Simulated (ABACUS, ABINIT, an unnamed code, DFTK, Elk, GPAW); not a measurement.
**Cost and result for the equilibrium volume of InP**

```yaml
crystal:
  lattice:
    - [0.00000, 2.93050, 2.93050]
    - [2.93050, 0.00000, 2.93050]
    - [2.93050, 2.93050, 0.00000]
  atoms:
    - { symbol: In, position: [0.00000, 0.00000, 0.00000] }
    - { symbol: P, position: [0.75000, 0.75000, 0.75000] }
```

```tsv
rung	level	program and potentials	cutoff (eV)	k mesh	smearing	task	spin	core time	chip	equilibrium volume (Å³/atom)	miss	notes
GGA	BLYP	unnamed code, all-electron LAPW, scalar-relativistic	-	8 × 8 × 8	fermi-dirac 0.05	relaxation of cell and atoms	off	23 s	Arm Neoverse V2	28.03	+10.9 %	-
GGA + dispersion	PBE+D4	GPAW, GPAW PAW data sets (gpaw-data 1.2.1)	600	6 × 6 × 6	fermi-dirac 0.05	equation of state	off	-	Arm Neoverse V2	25.46	+0.8 %	-
GGA + dispersion	PBE+D3(zero damping)	GPAW, GPAW PAW data sets (gpaw-data 1.2.1)	600	6 × 6 × 6	fermi-dirac 0.05	equation of state	off	-	Arm Neoverse V1	25.82	+2.2 %	-
GGA	PBE	ABINIT, JTH PAW PBE v2.0	599	6 × 6 × 6	fermi-dirac 0.05	relaxation of cell and atoms	off	-	Intel Xeon	26.47	+4.7 %	-
GGA + dispersion	revPBE+D4	GPAW, the program's PAW data sets (release 1.2.1) made for this functional	600	6 × 6 × 6	fermi-dirac 0.05	equation of state	off	-	Arm Neoverse V1	25.36	+0.4 %	-
GGA	PBEsol	unnamed code, all-electron LAPW, relativistic spinors	-	6 × 6 × 6	fermi-dirac 0.05	relaxation of cell and atoms	SOC, no magnetisation	86 s	Arm Neoverse V1	25.36	+0.4 %	-
GGA	PBE	GPAW, GPAW PAW data sets (gpaw-data 1.2.1)	600	8 × 8 × 8	fermi-dirac 0.05	equation of state	off	-	Arm Neoverse V1	26.35	+4.3 %	-
LDA	LDA	ABACUS, GBRV ultrasoft 1.5 LDA, plane waves	544	6 × 6 × 6	fermi-dirac 0.05	equation of state	off	-	Intel Xeon 6975P-C Granite Rapids	24.71	-2.2 %	fit through 4 volumes
GGA	PBE	ABINIT, unnamed-code NC PBE	952	6 × 6 × 6	fermi-dirac 0.05	relaxation of cell and atoms	off	-	Intel Xeon Platinum 8175M Skylake/Cascade Lake	26.48	+4.8 %	-
GGA	PW91	ABACUS, GBRV ultrasoft 1.5 PBE, plane waves	544	6 × 6 × 6	fermi-dirac 0.05	equation of state	off	-	AMD EPYC 7R43 Zen 3	26.38	+4.4 %	potentials made for PBE; fit through 4 volumes
GGA	PBE	ABINIT, PseudoDojo NC FR PBE v0.4 standard	952	6 × 6 × 6	fermi-dirac 0.05	relaxation of cell and atoms	SOC, no magnetisation	-	Arm Neoverse V1	26.47	+4.7 %	-
GGA	PBE	DFTK, PseudoDojo SR PBE 0.4.1 standard (PBE)	952	8 × 8 × 8	fermi-dirac 0.05	equation of state	off	-	AMD EPYC 9R14 Zen 4	26.48	+4.8 %	-
GGA	PBE	Elk, all-electron APW+lo, large basis	-	6 × 6 × 6	fermi-dirac 0.05	equation of state	off	-	Arm Neoverse N1	(a)	?	-
GGA	PBEsol	Elk, all-electron APW+lo, large basis	-	8 × 8 × 8	fermi-dirac 0.05	equation of state	off	-	Arm Neoverse V1	(b)	?	-
```

Times are single runs on shared hosts and different chips, so they are rough; meshes, cutoffs and the tasks' sizes weigh on the time. Smearing widths are in eV. Meshes differ between rows, which moves values too. Meshes are those of the run's cell of 2 atoms unless a note names another. Relaxations start from the cell shown or near it and stop with a little pressure left. Misses use the values as printed. Runs on faulty files, with rough fits or with known faults for this quantity aren't shown.

Measured: 25.27 Å³/atom at 291.15 K (a printed reference work). The runs are for a static lattice.

Question: Estimate the values left out from the other rows.

Answer: (a) 26.46 Å³/atom, miss +4.7 %; (b) 25.40 Å³/atom, miss +0.5 %.
